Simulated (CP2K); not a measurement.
TaRu:

```xyz
2
Lattice="3.1870 0.0000 0.0000 0.0000 3.1870 0.0000 0.0000 0.0000 3.1870" Properties=species:S:1:pos:R:3 pbc="T T T"
Ta    1.5935    1.5935    1.5935
Ru    0.0000    0.0000    0.0000
```

Base run:

| Item | Value |
| --- | --- |
| Program | CP2K 2026.2 |
| Functional | AM05 |
| Potentials or basis | POTENTIAL_UZH Ta GTH-PBE-q13, Ru GTH-PBE-q16; TZVP-MOLOPT-PBE-GTH basis |
| Density cutoff | 9184 eV |
| k mesh | 8 × 8 × 8 |
| Occupations | fermi-dirac, width 0.05 eV |
| Spin | no spin polarisation |

Its results: band gap on the k mesh none (metal or under the smearing width); pressure -11.1 GPa.

Question: After a change of settings the same cell gave: band gap on the k mesh none (metal or under the smearing width); pressure -3.2 GPa. Which change was it?
A. functional from AM05 to PBE
B. functional from AM05 to PBEsol
C. functional from AM05 to LDA
D. functional from AM05 to HLE17

Answer: A.

PBE binds less tightly than AM05, so the same cell stands under more pressure.

Caveats: the basis of atomic orbitals isn't converged, which shifts pressures, moduli and gaps; the potentials were made for another functional, which shifts forces and pressure (some runs).

Cost: 7 timed runs behind this (inputs of 2 atoms) took 63 s to 2.6 min of wall time each (median 66 s), on one thread of Intel Xeon Platinum 8488C (Sapphire Rapids). Of these: PBE single point, 63 s; PBEsol band structure, 66 s; LDA band structure, 68 s; AM05 single point, 69 s; HLE17 band structure, 2.6 min. This isn't a like-for-like benchmark. The hosts were shared with other jobs.
